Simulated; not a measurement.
# BAs: pressure up to the limit of the methods

The task here is to estimate one member of a computed series from the others.

Method: DFT r²SCAN, with the methods named in each step.

## Starting point

The structure is cubic, space group F-43m (No. 216). Conventional cell: a = 4.777 Å, b = 4.777 Å, c = 4.777 Å, α = 90.00°, β = 90.00°, γ = 90.00°. B (site symmetry -43m) is surrounded by 4 As at 2.07 Å. As (site symmetry -43m) has 4 B at 2.07 Å as nearest neighbours.

Coordinates:

```cif
data_structure
_symmetry_space_group_name_H-M 'F-43m'
_symmetry_Int_Tables_number 216
_cell_length_a 4.7770
_cell_length_b 4.7770
_cell_length_c 4.7770
_cell_angle_alpha 90.000
_cell_angle_beta 90.000
_cell_angle_gamma 90.000
_cell_volume 109.01
loop_
_atom_site_label
_atom_site_type_symbol
_atom_site_symmetry_multiplicity
_atom_site_Wyckoff_symbol
_atom_site_fract_x
_atom_site_fract_y
_atom_site_fract_z
_atom_site_occupancy
B1 B 4 a 0.00000 0.00000 0.00000 1
As1 As 4 d 0.25000 0.25000 0.75000 1
```

The file gives the conventional cell by its symmetry; the runs use the cell typed in the input.

Whether this phase is the stable one at these pressures isn't tested.

Atoms are numbered in the order of the input: B1, As2.

The first run:

File input.yaml:

```yaml
crystal:
  lattice:
    - [0.0, 2.3885, 2.3885]
    - [2.3885, 0.0, 2.3885]
    - [2.3885, 2.3885, 0.0]
  atoms:
    - { symbol: B, position: [0.0, 0.0, 0.0] }
    - { symbol: As, position: [0.25, 0.25, 0.25] }
kpoints:
  mp_grid: { grid: [13, 13, 13] }
  band_path:
    path:
      - [0.0, 0.0, 0.0]
      - [-0.5, -0.5, 0.0]
      - [-0.375, -0.375, 0.25]
      - [-0.375, 0.0, 0.375]
      - [0.0, 0.0, 0.0]
      - [0.0, 0.0, 0.5]
      - [-0.5, -0.25, 0.25]
      - [-0.5, -0.5, 0.0]
    npoints: 14
scf:
  occupations: { method: fermi_dirac, width: 0.05 }
hamiltonian:
  xc: r2scan
  pseudopotentials: { kind: all_electron, lapw: { basis_error: 0.001 } }
output:
  forces: true
  stress: true
  eigenvalues: true
  populations: true
```

Run with:

```bash
$ dft run input.yaml --threads 1 --pin off --max-ram 2048MiB --backend cpu --events-out ev --progress --plain --runs-dir out
```

Steps of the session up to this table: The reference volume, LAPW; Volume scaled by 1, crystal datasets; Volume scaled by 0.85, LAPW; Volume scaled by 0.5, LAPW; Volume scaled by 0.45, LAPW; Volume scaled by 0.45, crystal datasets.

One table of the session follows, with a row left open; its other results are not shown here.

| method | volume over the first | volume (Å³/atom) | pressure (GPa) | gap on the k mesh (eV) |
| --- | --- | --- | --- | --- |
| LAPW | 1 | 13.626 | 0.66 | 1.37 |
| LAPW | 0.85 | 11.582 | 32.80 | 1.20 |
| LAPW | 0.5 | ? | ? | ? |
| LAPW | 0.45 | 6.132 | 529.00 | 0.46 |
| PAW | 1 | 13.626 | 0.61 | 1.37 |
| PAW | 0.85 | 11.582 | 32.81 | 1.20 |
| PAW | 0.5 | 6.813 | 377.79 | 0.53 |
| PAW | 0.45 | 6.132 | 530.19 | 0.45 |
| crystal datasets | 1 | 13.626 | 0.66 | 1.37 |
| crystal datasets | 0.45 | 6.132 | 529.03 | 0.46 |

Estimate the missing values for LAPW, 0.5.

The run gave: volume (Å³/atom): 6.813; pressure (GPa): 377.35; gap on the k mesh (eV): 0.54.

To keep in mind: A fit over so wide a range leans to the high pressures, so B₀ can be off by several per cent. Warnings in the runs' records: stress scf threshold loose, crystal datasets made.

Timing: 14 timed runs behind this (inputs of 2 atoms) needed 3.2 to 22 s of wall time each (median 7 s), on one thread of AMD EPYC 7R13 (Zen 3). The hosts were shared, and the program was a development build.
